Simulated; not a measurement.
YbS, relaxation

Launch command:

```bash
dft run input.yaml --threads 2 --pin off --max-ram 3584MiB --backend cpu --events-out ev --progress --plain --runs-dir out
```

Input:

```yaml
crystal:
  lattice:
    - [0.0, 2.871997, 2.871997]
    - [2.871997, 0.0, 2.871997]
    - [2.871997, 2.871997, 0.0]
  atoms:
    - { symbol: Yb, position: [0.5, 0.5, 0.5] }
    - { symbol: S, position: [0.0, 0.0, 0.0] }
kpoints:
  mp_grid: { grid: [7, 7, 7], shift: [0, 0, 0] }
magnetization:
  spin_polarized: false
scf:
  occupations: { method: fermi_dirac }
  lower_state_search: "off"
hamiltonian:
  pseudopotentials: { kind: paw }
  xc: pbe
basis:
  ecutwfc: 420
  fft_grid_basis: typed
relax:
  max_steps: 40
  cell: { p_target: 0.0 }
output:
  forces: true
  stress: true
  eigenvalues: true
  bader: true
  populations: true
  elf: true
  write_potential: true
  volumetric_format: npy
  dos:
    e_range: [-12, 8]
    de: 0.05
    projected: { site_lists: { S: [S], Yb: [Yb] } }
checkpoint:
  read: saved_state
```

Origin of the cell: a database entry, scaled a little.

The smearing width isn't typed, so it takes its default of 0.1 eV.

The saved state is a converged single point of the same cell.

Steps («new basis» is an SCF on plane waves selected anew at the same cell):

| step | ΔF (meV/atom) | max force component (eV/Å) | P (GPa) | volume (Å³) | SCF iterations | step was |
| --- | --- | --- | --- | --- | --- | --- |
| 1 | 0.0 | 0.000 | -4.41 | 47.38 | 6 | accepted |
| 2 | -24.7 | 0.000 | 2.24 | 42.04 | 8 | accepted |
| 3 | -29.3 | 0.000 | -0.31 | 43.70 | 6 | accepted |
| 4 | -29.4 | 0.000 | -0.02 | 43.49 | 6 | accepted |
| 5 | -29.1 | 0.000 | -0.04 | 43.49 | 7 | new basis |

Before:

Space group Fm-3m (No. 225); the run's cell has a = 4.062 Å, b = 4.062 Å, c = 4.062 Å, α = 60.00°, β = 60.00°, γ = 60.00°. Shortest distances: S–Yb 2.87 Å.

The relaxed structure.

Space group Fm-3m (No. 225); the run's cell has a = 3.947 Å, b = 3.947 Å, c = 3.947 Å, α = 60.00°, β = 60.00°, γ = 60.00°. Shortest distances: S–Yb 2.79 Å.

```yaml
crystal:
  lattice:
    - [0.00000, 2.79124, 2.79124]
    - [2.79124, 0.00000, 2.79124]
    - [2.79124, 2.79124, 0.00000]
  atoms:
    - { symbol: Yb, position: [0.50000, 0.50000, 0.50000] }
    - { symbol: S, position: [0.00000, 0.00000, 0.00000] }
```

```
Free energy lowered by  : 29.1 meV/atom
Volume change           : -8.20 %
Final pressure          : -0.04 GPa
Relaxation steps listed : 5
```

Caveats: f shells without a U or exact exchange are poorly placed; no spin polarisation, so a magnetic state may lie lower; no spin-orbit coupling, though heavy elements are present; the relaxation held the start's symmetry, so the end may be a saddle point.

It ran for 7.2 s on 2 threads of Arm Neoverse V2, on a shared host, peak memory 0.33 GiB, from a saved density.
